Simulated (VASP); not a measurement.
Here is a VASP 6.6.1 calculation.

File INCAR:

```
PREC = Accurate ; ENCUT = 520
EDIFF = 1E-6 ; ISMEAR = -1
SIGMA = 0.1 ; LREAL = False
LASPH = True ; NELM = 100
ALGO = Normal ; ISIF = 2
LWAVE = False ; LCHARG = False
GGA = PE ; NBANDS = 14
```

KPOINTS

```
regular mesh
0
Gamma
  8 8 8
```

POSCAR

```
NbH2
1.0
    0.0000000000      2.2815000000      2.2815000000
    2.2815000000      0.0000000000      2.2815000000
    2.2815000000      2.2815000000      0.0000000000
Nb H
1 2
Direct
    0.0043830813     -0.0043830813     -0.0043830813
    0.2500000000      0.2500000000      0.2500000000
    0.7500000000      0.7500000000      0.7500000000
```

Potentials or basis: VASP PAW PBE potentials, release 64 (Nb_sv, H).

The run is started by

```sh
$ cat potpaw_PBE.64/Nb_sv/POTCAR potpaw_PBE.64/H/POTCAR > POTCAR
$ mpirun -np 1 vasp_std > vasp.out
```

(1) What does it give for the largest force?

(2) Predict the pressure.

Answers

(1) 0.167 eV/Å.

(2) -0.5 GPa.

Cost: the PBE single point behind this (3 atoms in its input) took 17 s on one MPI rank of AMD EPYC 7R13 (Zen 3). The host was shared with other jobs.
